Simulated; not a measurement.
This input for Bi2Pd was spoiled on purpose:

```yaml
crystal:
  lattice:
    - [-1.7084518834, 1.7084518834, 6.5434587284]
    - [1.7084518834, -1.7084518834, 6.5434587284]
    - [1.7084518834, 1.7084518834, -6.5434587284]
  atoms:
    - { symbol: Bi, position: [0.3642746126, 0.3642746126, 0.0] }
    - { symbol: Bi, position: [0.6357253874, 0.6357253874, 0.0] }
    - { symbol: Pd, position: [0.0, 0.0, 0.0] }
basis:
  ecutwfc: 420
  ecutrho_ratio: 4
kpoints:
  mp_grid: { grid: [14, 14, 14] }
hamiltonian:
  xc: pbe
  pseudopotentials: { kind: nc }
scf:
  occupations: { method: gaussian, width: 0.05 }
  max_iter: 75
output:
  forces: true
  stress: true
magnetization:
  spin_polarized: true
  spin_orbit: true
```

Launched as:
```sh
dft run input.yaml --threads 4 --pin off --max-ram 7168MiB --backend cpu --events-out ev --progress --plain --runs-dir out
```

**Question.** What is wrong with it?

**Answer.** Spin-orbit coupling on scalar files. Against the sound input: magnetization: {"spin_polarized": true, "spin_orbit": true}; hamiltonian.pseudopotentials: {"kind": "nc"} (the cap on iterations is only a precaution).

What the program printed:

```
Error: 2 input errors — fix all and re-run
  1. inconsistent input (magnetization.spin_orbit, magnetization.noncollinear): true requires noncollinear: true — spin–orbit coupling acts on 2-spinor wavefunctions; set both flags
  2. inconsistent input (magnetization.spin_orbit, hamiltonian.pseudopotentials.kind): true requires a fully-relativistic hamiltonian.pseudopotentials.kind (nc_fr or paw_fr), or kind: all_electron without datasets and paw, which then solves Dirac's equation on LAPW. paw_fr resolves this project's PAW files (source: dft) by j as it reads them
```

The input was refused before any iteration. Cost: 0.03 s on 4 threads of Arm Neoverse V2 (shared host), peak memory 0.031 GiB. The run before the change (PBE, 420 eV, 14×14×14 mesh) gave:

```tsv
run	P (GPa)	gap on the mesh (eV)	cell moment (μB)	largest force component (eV/Å)
sound	0.0	metal	–	0.003
```

The chain of runs began from a cell as deposited in COD, expanded in volume.
